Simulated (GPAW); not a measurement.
Runs of GPAW 26.7.0 on TiSe2. It takes space group P-3m1 (No. 164, trigonal). Conventional cell: a = 3.536 Å, b = 3.536 Å, c = 6.004 Å, α = 90.00°, β = 90.00°, γ = 120.00°. Se (site symmetry 3m) is surrounded by 3 Ti at 2.55 Å. Around Ti (site symmetry -3m) lie 6 Se at 2.55 Å. 

| task | level | potentials or basis | spin | band path | band points | spin axis theta (degrees) | spin axis phi (degrees) | eigensolver | pressure (GPa) | largest force (eV/Å) |
| --- | --- | --- | --- | --- | --- | --- | --- | --- | --- | --- |
| band structure | optPBE-vdW | GPAW PAW data sets (gpaw-data 1.2.1), pw | SOC, no magnetisation | GMKGALHA,LM,KH | 80 | 0 | 0 | - | - | 0.30 |
| band structure | MS2 | GPAW PAW data sets (gpaw-data 1.2.1), pw | SOC, no magnetisation | GMKGALHA,LM,KH | 100 | 90 | 0 | - | 0.2 | 0.07 |
| band structure | OLYP | PAW data sets generated in the run's folder for this functional, pw | SOC, no magnetisation | GMKGALHA,LM,KH | 100 | 90 | 45 | davidson | (b) | 0.14 |
| band structure | BEEF-vdW | GPAW PAW data sets (gpaw-data 1.2.1), pw | SOC, no magnetisation | GMKGALHA,LM,KH | 80 | 90 | 45 | - | - | (a) |

Alike in all rows: cell as given; k mesh 6 × 6 × 3; cutoff (eV) 600; smearing fermi-dirac 0.05 eV.

Question: Estimate the missing entries.

Answer: (a) 0.23; (b) 2.5.

Caveats: spin-orbit coupling was added after a scalar SCF, so levels and gaps hold it while energy, forces, pressure and moments don't; the PAW data sets were made with another functional, which shifts forces and pressure a little (some runs); this functional lacks dispersion, which binds the layers, so the pressure and a relaxed spacing across them are unreliable (some runs).

Wall time of the runs with 3 atoms in the input: BEEF-vdW band structure, 36 s; optPBE-vdW band structure, 51 s; OLYP band structure, 64 s; MS2 band structure, 2.8 min. They ran on one thread of AMD EPYC 9B14 (Zen 4) or Arm Neoverse V2. Each time covers all that its run computed. The hosts were shared with other jobs.
